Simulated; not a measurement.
BP: the effect of functional

BP:

```
P B
1.0
     3.14523    0.00000    0.00000
    -1.57261    2.72384    0.00000
     0.00000    0.00000    5.21858
P B
2 2
Direct
  0.33333 0.66667 0.37459
  0.66667 0.33333 0.87459
  0.33333 0.66667 0.00041
  0.66667 0.33333 0.50041
```

Measurements of this composition are mostly on another form, of space group No. 216.

The cell isn't the ideal one: volume scaled by 0.96.

Alike in all runs:

* Program: an electronic-structure code
* Task: single point
* Potentials or basis: built-in PAW
* k mesh: 10 × 10 × 5
* Occupations: fermi-dirac, width 0.05 eV
* Spin: no spin polarisation

```tsv
functional	cutoff	gap on the mesh (eV)	pressure (GPa)	largest force (eV/Å)
r2SCAN	500 eV (not typed: the program's choice for these potentials)	?	?	?
LDA	420 eV (not typed: the program's choice for these potentials)	0.89	2.3	0.02
PBEsol	420 eV (not typed: the program's choice for these potentials)	0.84	5.8	0.03
```

**Question.** What does the run with functional r2SCAN give?

**Answer.** gap on the mesh 1.16 eV; pressure 8.0 GPa; largest force 0.03 eV/Å.

Caveats: odd divisions of the mesh miss points on the zone boundary, where band edges often lie, so the gap on the mesh can be too wide; the PAW data sets come from PBE, with cores solved anew for the run's functional, which leaves a small shift of forces and pressure.

A k mesh can miss the band edges.

Runs at the PBE level aren't shown here.

Wall time of the runs with 4 atoms in the input: PBEsol single point, 2.1 s; LDA single point, 2.2 s; r2SCAN single point, 3 s. They ran on one thread of Intel Xeon at 2.3 GHz. Launch command: `dft run input.yaml --threads 1 --pin off --max-ram 3584MiB --backend cpu --events-out ev --progress --plain --runs-dir out`. The times give a sense of scale, and aren't a controlled comparison. The hosts were shared, so the times are rough. The program was a development build.
